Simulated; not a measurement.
A first try at a phonon calculation by linear response of YTl, space group Pm-3m, using the Python package of the program (0.2.0).

The script, `dfpt_ytl.py`:
```python
# -*- coding: utf-8 -*-
"""DFPT phonons of YTl."""

from pathlib import Path

import dft as az
import numpy as np

lattice = az.Lattice.of(
    (3.751, 0.0, 0.0),
    (0.0, 3.751, 0.0),
    (0.0, 0.0, 3.751),
)
sites = [
    ("Y", (0.5, 0.5, 0.5)),
    ("Tl", (0.0, 0.0, 0.0)),
]
xtal = az.Crystal(lattice=lattice)
for symbol, position in sites:
    xtal = xtal.atom(symbol, position)

base = (
    xtal.calculation()
    .functional("pbesol")
    .basis(18 * az.Ha)
    .occupations("fermi_dirac", width=0.1)  # fractional filling near the Fermi level
    .kpoints(6, 6, 6)
    .phonons("dfpt")
)
done = base.run(nproc=4, runs_dir="runs")
ph = done.phonons

print("Gamma modes (1/cm):", " ".join(f"{w:.1f}" for w in ph.gamma_omega_inv_cm))
print("in meV:", " ".join(f"{w * 0.1239842:.2f}" for w in ph.gamma_omega_inv_cm))
```

```console
$ python dfpt_ytl.py
Traceback (most recent call last):
  File "dfpt_ytl.py", line 30, in <module>
    done = base.run(nproc=4, runs_dir="runs")
TypeError: Calculation.run() got an unexpected keyword argument 'nproc'
```

Find the fault and give the corrected script.

The fault: run() has no such keyword. The change:

```diff
--- before
+++ after
@@ -29,3 +29,3 @@
 )
-done = base.run(nproc=4, runs_dir="runs")
+done = base.run(runs_dir="runs")
 ph = done.phonons
```

With that change:

```console
$ python dfpt_ytl.py
Gamma modes (1/cm): 0.0 0.0 0.0 100.4 100.4 100.4
in meV: 0.00 0.00 0.00 12.45 12.45 12.45
```

Reading the output:
- Spin is left out of this run.
- The cell isn't relaxed first, so the values belong to this volume.
- The mesh is modest for a metal, so energies can be off by several to tens of meV an atom and pressures by half a GPa or more; differences at equal mesh fare better.
- Spin-orbit coupling, which matters for elements this heavy, is left out.
- The starting cell is as deposited in a crystallographic database; the results hold for this polymorph, which needn't be the stable one.
- The structure is taken as given; imaginary modes can come from an unrelaxed or unstable start. Phonons of metals also depend on mesh and smearing.
- Hardware and time: 8.4 s on 1 thread of Intel(R) Xeon(R) 6975P-C (Granite Rapids), on a shared host, peak memory 0.57 GiB.

(A comment or docstring line of the script was reworded after the run, the code is as it ran; lines on the test bed's own set-up are left out of the output.)
